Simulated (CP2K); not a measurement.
# Te2Pd (Merenskyite) (P-3m1) in CP2K: relaxation of cell and atoms with PBE

Aim: the relaxation of cell and atoms of Te2Pd (Merenskyite) with PBE.

Program: CP2K 2026.2. These are calculated values, not measurements. Logs are shortened: lines on timing, memory, paths and dates and some standing lists are left out, and cuts for length are marked.

## Step 1: The crystal as given

Symmetry: P-3m1, No. 164, trigonal system. The conventional cell has a = 4.037 Å, b = 4.037 Å, c = 5.126 Å, α = 90.00°, β = 90.00°, γ = 120.00°. Around Te (site symmetry 3m) lie 3 Pd at 2.66 Å. Around Pd (site symmetry -3m) lie 6 Te at 2.66 Å.

## Step 2: Relaxation of cell and atoms, PBE

Contents of te2pd_vcrelax.inp:

```
&GLOBAL
  PROJECT te2pd_vcrelax
  RUN_TYPE CELL_OPT
  PRINT_LEVEL LOW
&END GLOBAL
&FORCE_EVAL
  METHOD QS
  STRESS_TENSOR ANALYTICAL
  &DFT
    BASIS_SET_FILE_NAME BASIS_MOLOPT_UZH
    POTENTIAL_FILE_NAME POTENTIAL_UZH
    &MGRID
      CUTOFF 500
      REL_CUTOFF 60
      NGRIDS 5
    &END MGRID
    &QS
      METHOD GPW
      EPS_DEFAULT 1.0E-9
      EXTRAPOLATION USE_PREV_P
    &END QS
    &KPOINTS
      SCHEME MONKHORST-PACK 6 6 4
      GAMMA_CENTERED T
    &END KPOINTS
    &SCF
      SCF_GUESS ATOMIC
      EPS_SCF 1.0E-6
      MAX_SCF 100
      ADDED_MOS 15
      CHOLESKY OFF
      EPS_EIGVAL 1.0E-7
      &DIAGONALIZATION ON
        ALGORITHM STANDARD
      &END DIAGONALIZATION
      &MIXING ON
        METHOD BROYDEN_MIXING
        ALPHA 0.4
        BETA 1.5
        NBUFFER 8
      &END MIXING
      &SMEAR ON
        METHOD FERMI_DIRAC
        ELECTRONIC_TEMPERATURE [K] 116.045
      &END SMEAR
    &END SCF
    &XC
      &XC_FUNCTIONAL
        &GGA_X_PBE
        &END GGA_X_PBE
        &GGA_C_PBE
        &END GGA_C_PBE
      &END XC_FUNCTIONAL
    &END XC
    &PRINT
      &KPOINTS ON
      &END KPOINTS
      &MULLIKEN ON
        &EACH
          CELL_OPT 0
        &END EACH
        ADD_LAST NUMERIC
      &END MULLIKEN
      &MO ON
        ENERGIES T
        OCCUPATION_NUMBERS T
        &EACH
          QS_SCF 0
          CELL_OPT 0
        &END EACH
        ADD_LAST NUMERIC
      &END MO
    &END PRINT
  &END DFT
  &SUBSYS
    &CELL
      A 4.0365000000 0.0000000000 0.0000000000
      B -2.0182500000 3.4957115424 0.0000000000
      C 0.0000000000 0.0000000000 5.1262000000
      PERIODIC XYZ
    &END CELL
    &COORD
      Te  2.0182500002 1.1652371807 3.8446500000
      Te  -0.0000000002 2.3304743617 1.2815500000
      Pd  0.0000000000 0.0000000000 0.0000000000
    &END COORD
    &KIND Te
      BASIS_SET TZVP-MOLOPT-PBE-GTH-q6
      POTENTIAL GTH-PBE-q6
    &END KIND
    &KIND Pd
      BASIS_SET TZVP-MOLOPT-PBE-GTH-q18
      POTENTIAL GTH-PBE-q18
    &END KIND
    &PRINT
      &ATOMIC_COORDINATES ON
      &END ATOMIC_COORDINATES
      &CELL ON
      &END CELL
    &END PRINT
  &END SUBSYS
  &PRINT
    &FORCES ON
    &END FORCES
    &STRESS_TENSOR ON
    &END STRESS_TENSOR
  &END PRINT
&END FORCE_EVAL
&MOTION
  &CELL_OPT
    OPTIMIZER BFGS
    MAX_ITER 40
    MAX_FORCE [eV*angstrom^-1] 0.01
    RMS_FORCE [eV*angstrom^-1] 0.01
    MAX_DR 1.0E-2
    RMS_DR 1.0E-2
    EXTERNAL_PRESSURE [bar] 0.0
    PRESSURE_TOLERANCE [bar] 200
  &END CELL_OPT
  &PRINT
    &TRAJECTORY ON
    &END TRAJECTORY
    &CELL ON
    &END CELL
    &FORCES ON
    &END FORCES
    &STRESS ON
    &END STRESS
    &RESTART OFF
    &END RESTART
    &RESTART_HISTORY OFF
    &END RESTART_HISTORY
  &END PRINT
&END MOTION
```

Potentials or basis: POTENTIAL_UZH Te GTH-PBE-q6, Pd GTH-PBE-q18; TZVP-MOLOPT-PBE-GTH basis.

Run with:

```bash
$ OMP_NUM_THREADS=2 cp2k.psmp -i te2pd_vcrelax.inp -o te2pd_vcrelax.out
```

te2pd_vcrelax.out:

```text

 CP2K| version string:                                       CP2K version 2026.2
 CP2K| Input file name                                         te2pd_vcrelax.inp

 GLOBAL| Force Environment number                                              1
 GLOBAL| Basis set file name                                    BASIS_MOLOPT_UZH
 GLOBAL| Potential file name                                       POTENTIAL_UZH
 GLOBAL| MM Potential file name                                     MM_POTENTIAL
 GLOBAL| Coordinate file name                                      __STD_INPUT__
 GLOBAL| Method name                                                        CP2K
 GLOBAL| Project name                                              te2pd_vcrelax
 GLOBAL| Run type                                                       CELL_OPT
 GLOBAL| FFT library                                                       FFTW3
 GLOBAL| Diagonalization library                                       ScaLAPACK
 GLOBAL| Cholesky decomposition library                                ScaLAPACK
 GLOBAL| DGEMM library                                                      BLAS
 GLOBAL| Direct generalized diagonalization requested                          F
 GLOBAL| Matrix multiplication library                                 ScaLAPACK
 GLOBAL| Global print level                                                  LOW
 GLOBAL| Total number of message passing processes                             1
 GLOBAL| Number of threads for this process                                    2
 GLOBAL| CPU model name                                                  UNKNOWN

 CELL| Volume [angstrom^3]:                                            72.332936
 CELL| Vector a [angstrom]:       4.037     0.000     0.000   |a| =     4.036500
 CELL| Vector b [angstrom]:      -2.018     3.496     0.000   |b| =     4.036500
 CELL| Vector c [angstrom]:       0.000     0.000     5.126   |c| =     5.126200
 CELL| Angle (b,c), alpha [degree]:                                    90.000000
 CELL| Angle (a,c), beta  [degree]:                                    90.000000
 CELL| Angle (a,b), gamma [degree]:                                   120.000000
 CELL| Numerically orthorhombic:                                              NO
 CELL| Periodicity                                                           XYZ

 CELL_REF| Volume [angstrom^3]:                                        72.332936
 CELL_REF| Vector a [angstrom     4.037     0.000     0.000   |a| =     4.036500
 CELL_REF| Vector b [angstrom    -2.018     3.496     0.000   |b| =     4.036500
 CELL_REF| Vector c [angstrom     0.000     0.000     5.126   |c| =     5.126200
 CELL_REF| Angle (b,c), alpha [degree]:                                90.000000
 CELL_REF| Angle (a,c), beta  [degree]:                                90.000000
 CELL_REF| Angle (a,b), gamma [degree]:                               120.000000
 CELL_REF| Numerically orthorhombic:                                          NO
 CELL_REF| Periodicity                                                       XYZ

 GENERATE|  Preliminary Number of Bonds generated:                             0
 GENERATE|  Achieved consistency in connectivity generation.
[... 312 lines left out ...]
 OPT| Optimization method                                                   BFGS
 OPT| Total energy [hartree]                                     -143.0128046549
 OPT| Internal pressure [bar]                                       0.0956500378
 OPT| Effective energy change [hartree]                            -0.0000000199
 OPT| Predicted energy change [hartree]                            -0.0000002847
 OPT| Scaling factor                                                0.0000000000
 OPT| Step size                                                     0.0021053058
 OPT| Trust radius                                                  0.4724315332
 OPT| Decrease in energy                                                     YES
 OPT|
 OPT| Maximum step size                                             0.0021053058
 OPT| Convergence limit for maximum step size                       0.0100000000
 OPT| Maximum step size is converged                                         YES
 OPT|
 OPT| RMS step size                                                 0.0007499152
 OPT| Convergence limit for RMS step size                           0.0100000000
 OPT| RMS step size is converged                                             YES
 OPT|
 OPT| Maximum gradient                                              0.0000252754
 OPT| Convergence limit for maximum gradient                        0.0001944691
 OPT| Maximum gradient is converged                                          YES
 OPT|
 OPT| RMS gradient                                                  0.0000089301
 OPT| Convergence limit for RMS gradient                            0.0001944691
 OPT| RMS gradient is converged                                              YES
 OPT|
 OPT| Pressure deviation [bar]                                      0.0956500378
 OPT| Pressure tolerance [bar]                                    200.0000000000
 OPT| Pressure is converged                                                  YES
 OPT| **************************************************************************

 *******************************************************************************
 ***                    GEOMETRY OPTIMIZATION COMPLETED                      ***
 *******************************************************************************

 write_final_structure: Optimization converged, writing XYZ file gladly:
  te2pd_vcrelax-FINAL-1_22.xyz

 write_final_structure: Optimization converged, writing CIF file gladly:
  te2pd_vcrelax-FINAL-1_22.cif

 write_final_structure: Done!

                    Reevaluating energy at the minimum

 CELL| Volume [angstrom^3]:                                            78.029707
 CELL| Vector a [angstrom]:       4.125     0.000     0.000   |a| =     4.125092
 CELL| Vector b [angstrom]:      -2.061     3.573     0.000   |b| =     4.125131
 CELL| Vector c [angstrom]:       0.001    -0.001     5.294   |c| =     5.293632
 CELL| Angle (b,c), alpha [degree]:                                    90.012094
 CELL| Angle (a,c), beta  [degree]:                                    89.989187
 CELL| Angle (a,b), gamma [degree]:                                   119.976173
 CELL| Numerically orthorhombic:                                              NO
 CELL| Periodicity                                                           XYZ

 Extrapolation method: previous_p

 Number of electrons:                                                         30
 Number of occupied orbitals:                                                 15
 Number of molecular orbitals:                                                30

 Number of orbital functions:                                                 69
 Number of independent orbital functions:                                     69
[... 539 lines left out ...]
 MO|     29               0.953362              25.942293               0.000000
 MO|     30               0.965493              26.272391               0.000000
 MO| Sum:                                                              28.000401
 MO| E(Fermi):            0.264206 a.u.          7.189409 eV

 [... the levels of further k-points ...]

 !-----------------------------------------------------------------------------!
                     Mulliken Population Analysis

 #  Atom  Element  Kind  Atomic population                           Net charge
       1     Te       1          5.677333                              0.322667
       2     Te       1          5.677339                              0.322661
       3     Pd       2         18.645327                             -0.645327
 # Total charge                             30.000000                  0.000000

 !-----------------------------------------------------------------------------!

 ENERGY| Total FORCE_EVAL ( QS ) energy [hartree]           -143.012803526628289
```

Wall time 5.4 min (2 threads of Arm Neoverse V1, shared host); peak memory 0.4 GiB.

Results:

```yaml
Free_energy: -3891.5763 eV
Relaxed_volume: 26.01 Å³/atom
Relaxed_cell: a = 4.125 Å, b = 4.125 Å, c = 5.294 Å, α = 90.01°, β = 89.99°, γ = 119.98°
Space_group_after_relaxing_to_0.05_Å: P-3m1 (No. 164)
Pressure_after_relaxing: 0.0 GPa
Band_gap_on_the_k_mesh: none (metal or under the smearing width)
Mulliken_charges: Te +0.32; Pd -0.65 e
```

Step by step:
| step | energy change (eV) | largest force (eV/Å) | volume (Å³) |
| --- | --- | --- | --- |
| 1 | 0.0000 | 1.0435 | 72.92 |
| 2 | -0.1435 | 0.0817 | 75.63 |
| 3 | -0.1486 | 0.0688 | 76.20 |
| 4 | -0.1494 | 0.1032 | 76.43 |
| 5 | -0.1504 | 0.1255 | 76.71 |
| 6 | -0.1526 | 0.1306 | 77.23 |
| 7 | -0.1550 | 0.0834 | 77.79 |
| 8 | -0.1563 | 0.0130 | 77.98 |
| 9 | -0.1567 | 0.0272 | 77.91 |
| 10 | -0.1568 | 0.0403 | 77.82 |
| 11 | -0.1572 | 0.0524 | 77.70 |
| 12 | -0.1577 | 0.0573 | 77.58 |
| 13 | -0.1585 | 0.0453 | 77.56 |
| 14 | -0.1589 | 0.0252 | 77.70 |
| 15 | -0.1591 | 0.0215 | 77.84 |
| 16 | -0.1591 | 0.0217 | 77.90 |
| 17 | -0.1592 | 0.0216 | 77.96 |
| 18 | -0.1593 | 0.0212 | 78.04 |
| 19 | -0.1595 | 0.0177 | 78.13 |
| 20 | -0.1596 | 0.0077 | 78.13 |
| 21 | -0.1597 | 0.0031 | 78.07 |
| 22 | -0.1597 | 0.0006 | 78.03 |
| 23 | -0.1596 | 0.0006 | 78.03 |

Final structure:
```
CELL_PARAMETERS angstrom
4.12509 0.00000 0.00000
-2.06108 3.57333 0.00000
0.00100 -0.00071 5.29363
ATOMIC_POSITIONS crystal
Te 0.66659 0.33341 0.73844
Te 0.33341 0.66659 0.26156
Pd 0.00000 0.00000 0.00000
```

Caveat: Mulliken charges move with the basis; the printed path begins after the first move; with these potentials and basis sets, volumes of gold and of layered tellurides can stand 1.5 % and more from those of plane-wave programs; the basis of atomic orbitals isn't converged, which shifts pressures, moduli and gaps. PBE usually gives volumes a little too large and moduli too small.
